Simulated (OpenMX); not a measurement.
Crystal: AlP.

```
P Al
1.0
     0.00000    2.65079    2.65079
     2.65079    0.00000    2.65079
     2.65079    2.65079    0.00000
P Al
1 1
Direct
  0.75000 0.75000 0.75000
  0.00000 0.00000 0.00000
```

The cell isn't the ideal one: volume scaled by 0.92.

| Item | Value |
| --- | --- |
| Program | OpenMX 3.8.5 |
| Task | relaxation of cell and atoms |
| Functional | PBE |
| Potentials or basis | OpenMX 2013 PBE set, P7.0-s2p2d1, Al7.0-s2p1d1, grid cutoff 300 Ry |
| k mesh | 5 × 5 × 5 |
| Occupations | fermi-dirac, width 0.05 eV |
| Spin | collinear spin, ferromagnetic start |
| Starting moments | [0.5, 0.0] μB |

At the start: pressure 14.1 GPa; volume 18.63 Å³/atom.

Problem. How do energy, volume and symmetry change on relaxing?

Solution. Over 13 steps the energy falls by 106.6 meV/atom and the volume is 21.36 Å³/atom (+14.7 %); space group F-43m (No. 216, to 0.05 Å); moment 0.00 μB per cell.

Step by step:
```csv
step,energy change (eV),largest force (eV/Å),pressure (GPa),volume (Å³)
1,0.0000,0.0009,14.08,37.25
2,-0.0415,0.0731,12.34,37.76
3,-0.0729,0.1157,10.93,38.21
4,-0.0973,0.1398,9.74,38.60
5,-0.1166,0.1505,8.73,38.95
6,-0.1517,0.1568,6.59,39.73
7,-0.1714,0.1327,5.13,40.30
8,-0.1851,0.0329,4.08,40.73
9,-0.2097,0.1193,0.66,42.36
10,-0.2118,0.0462,-0.25,42.86
11,-0.2124,0.0099,-0.22,42.84
12,-0.2130,0.0357,-0.02,42.74
13,-0.2132,0.0071,0.02,42.72
```

Final structure:
```
CELL_PARAMETERS angstrom
-0.00186 2.77357 2.77357
2.77357 -0.00186 2.77357
2.77357 2.77357 -0.00186
ATOMIC_POSITIONS crystal
P 0.75480 0.75480 0.75480
Al 0.00485 0.00485 0.00485
```

Caveat: volumes in these bases differ from converged ones by about 1 %, for some elements by several; the basis of atomic orbitals isn't converged, which shifts pressures, moduli and gaps.

Time and hardware: the PBE cell relaxation behind this (2 atoms in its input) took 5.6 min (wall time) on one thread of AMD EPYC 7B13 (Zen 3). The command was `openmx AlP.dat -nt 1 > AlP.std`. The host was shared with other jobs, which can slow a run.
